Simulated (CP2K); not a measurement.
Runs of CP2K 2026.2 on PbO (Litharge). It takes space group P4/nmm (No. 129, tetragonal). The conventional cell has a = 3.990 Å, b = 3.990 Å, c = 5.010 Å, α = 90.00°, β = 90.00°, γ = 90.00°. Around Pb (site symmetry 4mm) lie 4 O at 2.33 Å. O (site symmetry -4m2) is surrounded by 4 Pb at 2.33 Å. 

```tsv
task	level	potentials or basis	spin	cell	k mesh	smearing	EPS_DEFAULT	k points reduced by the point group	NGRIDS	points a segment of the path (NPOINTS)	bands added on the path	gap on the mesh (eV)	pressure (GPa)	relaxed volume (Å³/atom)	largest force (eV/Å)
band structure	r2SCAN	POTENTIAL_UZH Pb GTH-SCAN-q4, O GTH-SCAN-q6; TZVP-MOLOPT-SCAN-GTH basis	off	as given	7 × 7 × 6	fermi-dirac 0.05 eV	1.0E-9	yes	4	8	2	1.49	-0.6	-	0.49
relaxation of cell and atoms	LDA	GTH_POTENTIALS Pb GTH-PADE-q4, O GTH-PADE-q6; TZVP-MOLOPT-PBE-GTH basis	off	relaxed	5 × 5 × 4	fermi-dirac 0.01 eV	1.0E-10	-	5	-	-	1.54	0.0	18.83	-
band structure	LDA	GTH_POTENTIALS Pb GTH-PADE-q4, O GTH-PADE-q6; TZVP-MOLOPT-PBE-GTH basis	off	as given	7 × 7 × 6	fermi-dirac 0.05 eV	1.0E-9	yes	4	6	2	(b)	-4.8	-	0.89
relaxation of cell and atoms	PBEsol	POTENTIAL_UZH Pb GTH-PBE-q4, O GTH-PBE-q6; TZVP-MOLOPT-PBE-GTH basis	off	relaxed	5 × 5 × 4	fermi-dirac 0.1 eV	1.0E-10	-	5	-	-	1.58	0.0	21.00	0.03
band structure	TB-mBJ	POTENTIAL_UZH Pb GTH-PBE-q4, O GTH-PBE-q6; TZVP-MOLOPT-PBE-GTH basis	off	as given	7 × 7 × 6	fermi-dirac 0.1 eV	1.0E-10	yes	5	6	2	1.46	-	-	-
band structure	PBEsol	POTENTIAL_UZH Pb GTH-PBE-q4, O GTH-PBE-q6; TZVP-MOLOPT-PBE-GTH basis	off	as given	7 × 7 × 6	fermi-dirac 0.05 eV	1.0E-9	yes	4	10	2	1.11	3.5	-	0.26
band structure	PBE	POTENTIAL_UZH Pb GTH-PBE-q4, O GTH-PBE-q6; TZVP-MOLOPT-PBE-GTH basis	off	as given	7 × 7 × 6	fermi-dirac 0.0259 eV	1.0E-10	yes	4	6	6	1.19	5.0	-	(a)
band structure	PBE	GTH_SOC_POTENTIALS Pb GTH-PBE-q4, O GTH-PBE-q6; TZVP-MOLOPT-PBE-GTH basis	SOC, no magnetisation	as given	7 × 7 × 6	fermi-dirac 0.05 eV	1.0E-9	-	5	6	2	-	3.7	-	0.02
```

**Question.** Estimate the missing entries.

**Answer.** (a) 0.24; (b) 1.32.

Caveats: the basis of atomic orbitals isn't converged, which shifts pressures, moduli and gaps; spin-orbit coupling is left out, which as a rule narrows the gap of such compounds by several tenths of an eV (some runs); the mesh misses the band edges, which the band path finds closer together (some runs); the potentials were made for another functional, which shifts forces and pressure (some runs); the printed path begins after the first move (some runs); an odd mesh through Γ misses points on the zone boundary, where band edges often lie (some runs); this is a model potential without an energy functional, so only levels have meaning (some runs).

A k mesh can miss the band edges, and rows without SOC leave out spin-orbit coupling on Pb.

Cost: 8 timed runs behind this (inputs of 4 atoms) took 27 s to 2.2 min of wall time each (median 51 s), on 2 threads of various AMD EPYC and Arm Neoverse processors. Of these: LDA band structure, 27 s; PBE band structure, 33 s; r2SCAN band structure, 48 s; PBEsol cell relaxation, 54 s; TB-mBJ band structure, 1.9 min; LDA cell relaxation, 2.2 min. Launch command of the longest: `OMP_NUM_THREADS=2 cp2k.psmp -i pbo_vcrelax.inp -o pbo_vcrelax.out`. This isn't a like-for-like benchmark. The hosts were shared with other jobs, which can slow a run.
